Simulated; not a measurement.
An input for the program (ZnNi):

Contents of run.py:

```python
import json

import ase.io
import numpy as np

import dft as az

atoms = ase.io.read("ZnNi.cif")
atoms.info.pop("occupancy", None)
atoms.set_initial_magnetic_moments([0.0, 1.0])

calculation = (
    az.Crystal.from_ase(atoms)
    .calculation()
    .kpoints(9, 9, 9)
    .functional("lda")
    .pseudopotentials(kind="paw", source="jth", xc_functional="pbe")
    .hubbard(projectors="ortho-atomic", double_counting="amf")
    .hubbard("Ni", "d", u_eff=2.0)
    .occupations(method="gaussian", width=0.01)
    .forces()
    .stress()
    .band_table(publish=True)
    .spin("collinear", soc=True)
)
outcome = calculation.run(threads=2, events_out="events.jsonl")

report = outcome.report
for line in open("events.jsonl"):
    event = json.loads(line)
    if event["event"] == "scf_iter":
        d = event["data"]
        print(f"SCF {d['iter']:3d}  HF = {d['harris_foulkes_ev']:.6f} eV  dr2 = {d['dr2_ev']:.2e} eV")
    elif event["event"] in ("relax_step", "md_step"):
        d = event["data"]
        print(f"{event['event']} {d['step']:3d}  E = {d['lagrangian_ev']:.6f} eV")
np.set_printoptions(precision=5, suppress=True, linewidth=110)
print("converged:", report["converged"], "after", report["n_iterations"], "iterations")
print(f"free energy {report['free_energy_ev']:.6f} eV, Fermi level {report['fermi_energy_ev']:.4f} eV")
for key in ("band_edges_ev", "magnetization_mub", "site_moments_mub", "site_moments_nc_mub", "forces_ev_ang",
                "stress_gpa"):
    if report.get(key) is not None:
        print(key, np.array(report[key]), sep="\n")
```

The input ZnNi.cif:

```cif
data_ZnNi
_cell_length_a 2.90830000
_cell_length_b 2.90830000
_cell_length_c 2.90830000
_cell_angle_alpha 90.00000000
_cell_angle_beta 90.00000000
_cell_angle_gamma 90.00000000
_space_group_name_H-M_alt 'Pm-3m'
_space_group_name_Hall '-P 4 2 3'
_space_group_IT_number 221
loop_
_space_group_symop_operation_xyz
'x,y,z'
'-x,-y,-z'
'-y,x,z'
'y,-x,-z'
'-x,-y,z'
'x,y,-z'
'y,-x,z'
'-y,x,-z'
'x,-y,-z'
'-x,y,z'
'-y,-x,-z'
'y,x,z'
'-x,y,-z'
'x,-y,z'
'y,x,-z'
'-y,-x,z'
'z,x,y'
'-z,-x,-y'
'z,-y,x'
'-z,y,-x'
'z,-x,-y'
'-z,x,y'
'z,y,-x'
'-z,-y,x'
'-z,x,-y'
'z,-x,y'
'-z,-y,-x'
'z,y,x'
'-z,-x,y'
'z,x,-y'
'-z,y,x'
'z,-y,-x'
'y,z,x'
'-y,-z,-x'
'x,z,-y'
'-x,-z,y'
'-y,z,-x'
'y,-z,x'
'-x,z,y'
'x,-z,-y'
'-y,-z,x'
'y,z,-x'
'-x,-z,-y'
'x,z,y'
'y,-z,-x'
'-y,z,x'
'x,-z,y'
'-x,z,-y'
loop_
_atom_site_label
_atom_site_type_symbol
_atom_site_symmetry_multiplicity
_atom_site_Wyckoff_symbol
_atom_site_fract_x
_atom_site_fract_y
_atom_site_fract_z
_atom_site_occupancy
Zn1 Zn 1 b 0.5000000000 0.5000000000 0.5000000000 1
Ni1 Ni 1 a 0.0000000000 0.0000000000 0.0000000000 1
```

Potentials or basis: JTH PAW.

Run with:

```sh
$ python run.py
```

Problem. How does this run end?

Solution. The run stopped without a result. It printed:

Output:

```text
Traceback (most recent call last):
  File "run.py", line 24, in <module>
  [frames inside libraries left out]
dft.errors.InputError: .spin('collinear', soc=True): soc=True belongs to the noncollinear treatment, not to the collinear one; write .spin('noncollinear', soc=True)
```

The run behind this (2 atoms in its input) lasted 0.96 s of wall time on 2 threads of Arm Neoverse V1. The host was shared, and the program was a development build.
